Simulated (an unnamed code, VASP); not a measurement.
TiH in VASP and in the unnamed code

The input INCAR:

```
PREC = Accurate
ENCUT = 520
EDIFF = 1E-7
ISMEAR = -1
SIGMA = 0.05
LREAL = False
LASPH = True
NELM = 60
ALGO = Normal
ISIF = 2
LWAVE = False
LCHARG = False
GGA = PE
NBANDS = 21
```

The input KPOINTS:

```
regular mesh
0
Gamma
  11 11 5
```

Contents of POSCAR:

```
TiH
1.0
    2.8188388816      0.0000000000      0.0000000000
   -1.4094194408      2.4411860806      0.0000000000
    0.0000000000      0.0000000000      5.1558496885
Ti H
2 2
Direct
    0.0000000000      0.0000000000      0.5000000000
    0.0000000000      0.0000000000      0.0000000000
    0.3333333333      0.6666666667      0.2500000000
    0.6666666667      0.3333333333      0.7500000000
```

input.yaml

```yaml
crystal:
  lattice:
    - [2.8188388816, 0.0, 0.0]
    - [-1.4094194408, 2.4411860806, 0.0]
    - [0.0, 0.0, 5.1558496885]
  atoms:
    - { symbol: Ti, position: [0.0, 0.0, 0.5] }
    - { symbol: Ti, position: [0.0, 0.0, 0.0] }
    - { symbol: H, position: [0.3333333333, 0.6666666667, 0.25] }
    - { symbol: H, position: [0.6666666667, 0.3333333333, 0.75] }
hamiltonian:
  xc: pbe
  pseudopotentials: { kind: paw }
kpoints:
  mp_grid: { grid: [11, 11, 5] }
scf:
  occupations: { method: fermi_dirac, width: 0.05 }
output:
  forces: true
  stress: true
  eigenvalues: true
```

Change from the starting cell: volume scaled by 0.94.

Alike in both runs: task single point; functional PBE; k mesh 11 × 11 × 5; occupations fermi-dirac, width 0.05 eV; no spin polarisation.

|  | VASP | unnamed code |
| --- | --- | --- |
| version | VASP 6.6.1 | unnamed code |
| potentials or method | VASP PAW PBE potentials, release 64 (Ti_sv, H) | unnamed-code PAW |
| plane-wave cutoff (eV) | 520 | 420 |
| valence electrons in the cell | 26 | 26 |

VASP gave:

- gap on the k mesh at the Fermi level (eV): none
- pressure (GPa): 8.0
- largest component of the traceless stress (GPa): 1.80

Estimate the unnamed code's values.

gap on the k mesh at the Fermi level (eV): none; pressure (GPa): 8.2; largest component of the traceless stress (GPa): 1.72.

A gap of «none» marks a metal or a gap that the smearing closes.

How long it took:

- unnamed code: 1.8 s of wall time on 2 threads of an Intel Xeon at 2.5 GHz (Skylake/Cascade Lake), started by `dft run input.yaml --threads 2 --pin off --max-ram 5120MiB --backend cpu --events-out ev --progress --plain --runs-dir out`.

Each time is that of a single run on a shared host, so it is rough. A time includes anything else that the run computed. The unnamed code was a development build.
